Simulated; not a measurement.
## WN: distorted cells

Theory: DFT PBE, scalar-relativistic, plane waves, PAW.

Settings: cutoff 420 eV, Γ-centred mesh 18×18×18 on the computed 2-atom cell, Gaussian smearing of 0.10 eV; no spin polarisation.

Reference cell:

```xyz
2
Lattice="0.0000 2.0650 2.0650 2.0650 0.0000 2.0650 2.0650 2.0650 0.0000" Properties=species:S:1:pos:R:3 pbc="T T T"
W     0.0000    0.0000    0.0000
N     2.0650    2.0650    2.0650
```

Each variant moves atoms of this cell by the vectors given, if any (Å), and then applies a symmetric strain (tensor components, Cartesian axes). The reference cell isn't relaxed at this level. Energies are per atom at zero smearing, counted from the lowest variant. Pressure is positive in compression.

1. strain (xx yy zz yz xz xy, %) -3.08 -3.08 -3.08 0.00 0.00 0.00
2. strain (xx yy zz yz xz xy, %) 1.57 1.57 1.57 0.00 0.00 0.00
3. strain (xx yy zz yz xz xy, %) 2.70 2.70 2.70 0.00 0.00 0.00
4. strain (xx yy zz yz xz xy, %) 2.90 2.90 2.90 0.00 0.00 0.00
5. strain (xx yy zz yz xz xy, %) 3.68 3.68 3.68 0.00 0.00 0.00

Q: Order the variants by energy, lowest first.

A: 5 (0.0 meV/atom), 4 (33.3 meV/atom), 3 (44.3 meV/atom), 2 (124.6 meV/atom), 1 (857.3 meV/atom).

Q: Order them by pressure, highest first.

A: 1 (155.75 GPa), 2 (50.30 GPa), 3 (32.64 GPa), 4 (29.75 GPa), 5 (19.39 GPa).

Spin–orbit coupling is left out, which can shift energies with elements as heavy as these. Spin polarisation was left out, and a magnetic state may lie lower.

Time and hardware: 5 timed runs behind this (PBE single point; inputs of 2 atoms) took 2.4 to 4.7 s of wall time each (median 3.7 s), on one thread (processor not recorded). Launch command: `dft run input.yaml --threads 1 --pin off --max-ram 1331MiB --backend cpu --events-out ev --progress --plain --runs-dir out`. The program was a development build.
